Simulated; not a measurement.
**Settings compared: SrCd$_{2}$Sb$_{2}$**

The input file (plane waves):

```yaml
crystal:
  lattice:
    - [2.376853, 4.116827, 0.0]
    - [-2.376853, 4.116827, 0.0]
    - [0.0, 0.0, 7.89626]
  atoms:
    - { symbol: Sr, position: [0.0, 0.0, 0.0] }
    - { symbol: Cd, position: [0.3333, 0.3334, 0.6308] }
    - { symbol: Cd, position: [0.6667, 0.6666, 0.3692] }
    - { symbol: Sb, position: [0.3333, 0.3334, 0.2508] }
    - { symbol: Sb, position: [0.6667, 0.6666, 0.7492] }
  symmetry: { tolerance: 0.0003 }
kpoints:
  mp_grid: { grid: [5, 5, 3], shift: [0, 0, 0] }
magnetization:
  spin_polarized: false
scf:
  occupations: { method: fermi_dirac }
hamiltonian:
  pseudopotentials: { kind: paw }
  xc: pbe
basis:
  ecutwfc: 420
output:
  forces: true
  stress: true
  eigenvalues: true
  write_density: true
  write_potential: true
  elf: true
  volumetric_format: npy
```

Launch command:

```bash
dft run input.yaml --threads 1 --pin off --max-ram 2560MiB --backend cpu --events-out ev --progress --plain --runs-dir out
```

Origin of the cell: a database entry, scaled a little.

The smearing width isn't typed, so it takes its default of 0.1 eV.

Output of this run (shortened):

```
SCF iter   1: F=—  HF=-33024.659984 eV  Δρ=1.32e-3  dr2=8.70e-3
SCF iter   2: F=—  HF=-33024.663086 eV  Δρ=9.08e-4  dr2=3.12e-3
SCF iter   3: F=—  HF=-33024.662994 eV  Δρ=3.56e-4  dr2=7.00e-4
SCF iter   4: F=—  HF=-33024.663007 eV  Δρ=1.77e-4  dr2=2.09e-4
SCF iter   5: F=—  HF=-33024.663035 eV  Δρ=1.27e-4  dr2=9.55e-5
SCF iter   6: F=—  HF=-33024.663038 eV  Δρ=3.96e-5  dr2=1.49e-5
SCF iter   7: F=—  HF=-33024.663040 eV  Δρ=2.54e-5  dr2=4.23e-6
SCF iter   8: F=—  HF=-33024.663040 eV  Δρ=1.09e-5  dr2=1.25e-6
SCF iter   9: F=—  HF=-33024.663040 eV  Δρ=4.35e-6  dr2=1.47e-7
SCF iter  10: F=-33024.663040 eV  HF=-33024.663040 eV  Δρ=1.21e-6  dr2=3.71e-9
SCF 1 converged in 10 iterations: F = -33024.663040 eV  dr2 = 3.71e-9
SCF converged after 10 iterations
Free energy (F): -33024.663040 eV
Harris-Foulkes:  -33024.663040 eV  (|F-HF|=1.78e-9)
Internal energy: -33024.652030 eV  (E = F + TS)
E sigma→0 (E₀):  -33024.657535 eV
Entropy (-TS):   -0.011011 eV (-2.202 meV/atom)
Fermi energy:    9.445582 eV
--- Per-component energies (eV) ---
  E_band       = -1415.754023
  E_kinetic    = 1669.429180
  E_local      = -12382.469218  (includes V_loc(G=0)·N_el)
  E_nonlocal   = 993.446931
  E_hartree    = 5607.882327
  E_xc         = -804.145375
  E_vxc        = -798.617389  (∫ρ·V_xc dr)
  E_paw        = -20013.556918  (= ΣΔE_a)
  E_vpaw       = -2113.306125  (= ΣTr[D̂ρ^β])
  E_aug_tail   = 0.000022  (compensation charges beyond the density's cutoff)
  E_ewald      = -8095.238979
  E_smearing   = -0.011011  (= −TS)
  Σ components = -33024.663040   (vs F -33024.663040, Δ=0.00e0)
--- Forces (eV/Å), atoms counted from 1 ---
  atom   1  Sr    -0.000000     0.000000     0.000000
  atom   2  Cd     0.000000     0.000000     0.012904
  atom   3  Cd     0.000000    -0.000000    -0.012904
  atom   4  Sb     0.000000     0.000000    -0.071866
  atom   5  Sb     0.000000    -0.000000     0.071866
  max |Σ_I F_I| component: 5.55e-17 eV/Å
--- Stress (GPa, compression-positive) ---
        0.978689       0.000000       0.000000
       -0.000000       0.978689       0.000000
        0.000000       0.000000       0.311128
  P = ⅓ Tr σ = 0.7562 GPa (7.562 kbar)
```

The same input was run again with these changes:

1. `scf.lower_state_search` default → light; `accuracy` default → low; `scf.mixing.preconditioner` default → local_kerker
2. `scf.lower_state_search` default → standard
3. `scf.n_extra_bands` default → 16; `kpoints.mp_grid.grid` [5, 5, 3] → [4, 4, 2]; `scf.initial_density.chi_scale` default → 0.0
4. `scf.lower_state_search` default → standard

```tsv
run	end	SCF iterations	P (GPa)	max force component (eV/Å)	moment (μB)	ΔE(σ→0) (meV/atom)
base	converged	10	0.76	0.072	–	0
1	converged	7	0.76	0.072	–	0.00
2	converged	10	0.76	0.072	–	0.00
3	converged	10	0.83	0.118	–	13.07
4	converged	10	0.76	0.072	–	0.00
```

Energies are compared only where functional, datasets, charge and starting cell are the same.

Not properties of the system: run 3 (too coarse or loose: `kpoints.mp_grid.grid` = [4, 4, 2]).

Caveats of the base run: no spin-orbit coupling, though heavy elements are present; the k mesh is coarse if the cell is a metal.

The base run took 8.4 s of wall time on 1 CPU thread(s) of a shared host, from the program's own first density.
